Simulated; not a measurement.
## 41K nuclear quadrupole resonance in K3Nb3Si2O13

Cell: a structure deposited in the COD, ions relaxed with PBE at fixed cell.

Space group P-62c (No. 190); a = 9.0120, c = 8.0270 Å, γ = 120.00°.

```csv
site,Wyckoff,site symmetry,x,y,z
K,6h,m..,0.3812,0.9669,0.2500
Nb,6g,.2.,0.7618,0.0000,0.0000
Si,4f,3..,0.3333,0.6667,0.9536
O17,2d,-6..,0.6667,0.3333,0.2500
O19,6h,m..,0.7584,0.0115,0.2500
O25,6g,.2.,0.1817,0.0000,0.0000
O31,12i,1,0.6871,0.1761,0.9795
```

One atom of each set is listed.

Computed with an electronic-structure code: DFT, PBE, plane waves and PAW, scalar-relativistic, 420 eV cutoff, Γ-centred 3×3×3 k-points, Fermi–Dirac smearing 0.02 eV.

41K: I = 3/2, Q = 73.40 mb (year-2017 value). Static lattice, zero field.

Question: At which frequencies do the 41K NQR lines lie?

Answer: For I = 3/2 there is one line, ν = (|C_Q|/2)(1 + η²/3)^½.

| site | atoms | V_zz (10²¹ V/m²) | C_Q (MHz) | η | line frequencies (MHz) |
| --- | --- | --- | --- | --- | --- |
| K | 6 | -1.22 | -2.16 | 0.87 | 1.21 |

Question: And for K-39 (I = 3/2, Q = 60.30 mb) on K?

Answer: C_Q scales with Q to -1.77 MHz, with lines at 0.991 MHz.

At this cell the principal stresses reach 6 GPa in size with PBE, which can matter for small gradients.

The relaxation (7 steps) took 46 s of wall time (2.9 min of CPU time) and 2.8 GiB at its peak, on 4 threads of AMD EPYC 9R45 96-Core Processor (Zen 5) (x86_64; 48 cores open to the job, memory cap 8.0 GiB, no GPU), a shared host with a load of 0.7 a core.
